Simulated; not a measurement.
## SrGaSiH: settings compared

Launch command:

```bash
dft run input.yaml --threads 1 --pin off --max-ram 2560MiB --backend cpu --events-out ev --progress --plain --runs-dir out
```

The input file (plane waves):

```yaml
crystal:
  lattice:
    - [2.111176, 3.656663, 0.0]
    - [-2.111176, 3.656663, 0.0]
    - [0.0, 0.0, 5.043413]
  atoms:
    - { symbol: Sr, position: [0.0, 0.0, 0.0] }
    - { symbol: Ga, position: [0.6667, 0.6666, 0.5494] }
    - { symbol: H, position: [0.6667, 0.6666, 0.9031] }
    - { symbol: Si, position: [0.3333, 0.3334, 0.4444] }
  symmetry: { tolerance: 0.0003 }
kpoints:
  mp_grid: { grid: [5, 5, 4], shift: [0, 0, 0] }
magnetization:
  spin_polarized: false
scf:
  occupations: { method: fermi_dirac }
hamiltonian:
  pseudopotentials: { kind: paw }
  xc: pbe
basis:
  ecutwfc: 420
output:
  forces: true
  stress: true
  eigenvalues: true
relax:
  max_steps: 40
  cell: {}
```

Origin of the cell: a database entry, scaled a little.

The smearing width isn't typed, so it takes its default of 0.1 eV.

Output of this run (shortened):

```
SCF iter   1: F=—  HF=-7980.545584 eV  Δρ=2.23e-3  dr2=4.34e-3
SCF iter   2: F=—  HF=-7980.545638 eV  Δρ=1.38e-3  dr2=1.53e-3
SCF iter   3: F=—  HF=-7980.545652 eV  Δρ=5.87e-4  dr2=2.68e-4
SCF iter   4: F=—  HF=-7980.545525 eV  Δρ=1.49e-4  dr2=3.44e-5
SCF iter   5: F=—  HF=-7980.545515 eV  Δρ=5.12e-5  dr2=3.22e-6
SCF iter   6: F=—  HF=-7980.545517 eV  Δρ=1.47e-5  dr2=1.78e-7
SCF iter   7: F=-7980.545517 eV  HF=-7980.545517 eV  Δρ=2.82e-6  dr2=6.83e-9
relax step   1: F+E_penalty+E_count = -7980.545517 eV  Δ(F+E_penalty+E_count) = +0.000e0 eV  max|allowed force component| = 4.665e-2 eV/Å  Δτ_max = 0.0000 Å  P = -1.316 GPa  Ω = 77.869 Å³  (7 […]
relax step   2: F+E_penalty+E_count = -7980.542232 eV  Δ(F+E_penalty+E_count) = +3.285e-3 eV  max|allowed force component| = 2.166e-1 eV/Å  Δτ_max = 0.0466 Å  P = +0.838 GPa  Ω = 74.390 Å³  e […]
relax step   3: F+E_penalty+E_count = -7980.552420 eV  Δ(F+E_penalty+E_count) = -6.903e-3 eV  max|allowed force component| = 1.662e-1 eV/Å  Δτ_max = 0.0152 Å  P = -0.144 GPa  Ω = 76.097 Å³  e […]
relax step   4: F+E_penalty+E_count = -7980.554218 eV  Δ(F+E_penalty+E_count) = -1.798e-3 eV  max|allowed force component| = 5.211e-2 eV/Å  Δτ_max = 0.0186 Å  P = -0.104 GPa  Ω = 75.931 Å³  e […]
relax step   5: F+E_penalty+E_count = -7980.554794 eV  Δ(F+E_penalty+E_count) = -5.761e-4 eV  max|allowed force component| = 2.214e-2 eV/Å  Δτ_max = 0.0150 Å  P = +0.002 GPa  Ω = 75.629 Å³  e […]
relax step   6: F+E_penalty+E_count = -7980.554943 eV  Δ(F+E_penalty+E_count) = -1.485e-4 eV  max|allowed force component| = 2.582e-3 eV/Å  Δτ_max = 0.0050 Å  P = -0.013 GPa  Ω = 75.720 Å³  e […]
relax step   7: F+E_penalty+E_count = -7980.554325 eV  Δ(F+E_penalty+E_count) = +6.181e-4 eV  max|allowed force component| = 2.773e-3 eV/Å  Δτ_max = 0.0000 Å  P = -0.018 GPa  Ω = 75.720 Å³  stress off target by 3.41e-2 GPa […]
SCF 7 converged in 5 iterations: F = -7980.554325 eV  dr2 = 1.30e-11
basis re-selected at this cell: Δ(F+E_penalty+E_count) = +6.181e-4 eV, ΔP = -0.005 GPa vs the last step (what re-selecting the basis moved, of the pressure what is left beyond the Pulay corre […]
SCF converged after 5 iterations
Free energy (F): -7980.554325 eV
Harris-Foulkes:  -7980.554325 eV  (|F-HF|=5.64e-11)
Internal energy: -7980.551174 eV  (E = F + TS)
E sigma→0 (E₀):  -7980.552749 eV
Entropy (-TS):   -0.003151 eV (-0.788 meV/atom)
Fermi energy:    8.109255 eV
--- Per-component energies (eV) ---
  E_band       = -142.355385
  E_kinetic    = 414.644404
  E_local      = -2854.691831  (includes V_loc(G=0)·N_el)
  E_nonlocal   = 652.337992
  E_hartree    = 1188.813920
  E_xc         = -307.089298
  E_vxc        = -279.166932  (∫ρ·V_xc dr)
  E_paw        = -5195.624541  (= ΣΔE_a)
  E_vpaw       = -453.105583  (= ΣTr[D̂ρ^β])
  E_aug_tail   = -0.001313  (compensation charges beyond the density's cutoff)
  E_ewald      = -1878.940507
  E_smearing   = -0.003151  (= −TS)
  Σ components = -7980.554325   (vs F -7980.554325, Δ=0.00e0)
--- Forces (eV/Å), atoms counted from 1 ---
  atom   1  Sr     0.000000     0.000000     0.001176
  atom   2  Ga    -0.000000    -0.000000     0.000167
  atom   3  H      0.000000     0.000000    -0.002772
  atom   4  Si     0.000000     0.000000     0.001430
  max |Σ_I F_I| component: 4.54e-7 eV/Å
--- Stress (GPa, compression-positive) ---
       -0.034136      -0.000000      -0.000000
       -0.000000      -0.034136      -0.000000
       -0.000000      -0.000000       0.012963
  P = ⅓ Tr σ = -0.0184 GPa (-0.184 kbar)
--- Relaxed structure (6 steps of the walk, 5 accepted, 1 SCFs on fresh bases) ---
  F+E_penalty+E_count = -7980.554325 eV   max|allowed force component| = 2.773e-3 eV/Å   (the final SCF, on the basis selected at the relaxed cell)
  cell:  # Å, volume = 75.7203 Å³
    - [2.098820, 3.635263, -5.943e-18]
    - [-2.098820, 3.635263, 5.943e-18]
    - [-1.419e-17, 0.0, 4.962167]
  atoms:
    - { symbol: Sr, position: [-5.098e-17, 3.711e-17, -0.000667] }
    - { symbol: Ga, position: [0.666667, 0.666667, 0.548545] }
    - { symbol: H, position: [0.666667, 0.666667, 0.904503] }
    - { symbol: Si, position: [0.333333, 0.333333, 0.444519] }
```

The same input was run again with these changes:

1. `scf.occupations.method` fermi_dirac → cold; `scf.occupations.width` default → 0.3
2. `kpoints.mp_grid.shift` [0, 0, 0] → [0.5, 0.5, 0.5]; `kpoints.mp_grid.grid` [5, 5, 4] → [4, 4, 3]; `hamiltonian.dispersion` default → d4
3. `accuracy` default → medium
4. `crystal.lattice` scaled; `scf.max_iter` default → 75

```csv
run,end,SCF iterations,volume (Å³/atom),max force component (eV/Å),gap on mesh (eV),moment (μB),ΔE(σ→0) (meV/atom)
base,converged,44,18.93,0.003,0.58,–,0
1,converged,48,18.92,0.007,–,–,-0.52
2,converged,50,18.26,0.003,0.94,–,–
3,converged,44,18.93,0.003,0.58,–,0.00
4,converged,139,18.93,0.001,0.59,–,–
```

Energies are compared only where functional, datasets, charge and starting cell are the same.

Not properties of the system: run 2 (too coarse or loose: `kpoints.mp_grid.grid` = [4, 4, 3]).

Caveats of the base run: the relaxation held the start's symmetry, so the end may be a saddle point.

Run 1: the k mesh is coarse if the cell is a metal; wide smearing.
Run 2: the k mesh keeps only part of the crystal's symmetry.

The base run took 38 s on 1 thread of AMD EPYC 7R43 64-Core Processor (Zen 3), with other jobs on the host, peak memory 0.41 GiB, from the program's own first density.
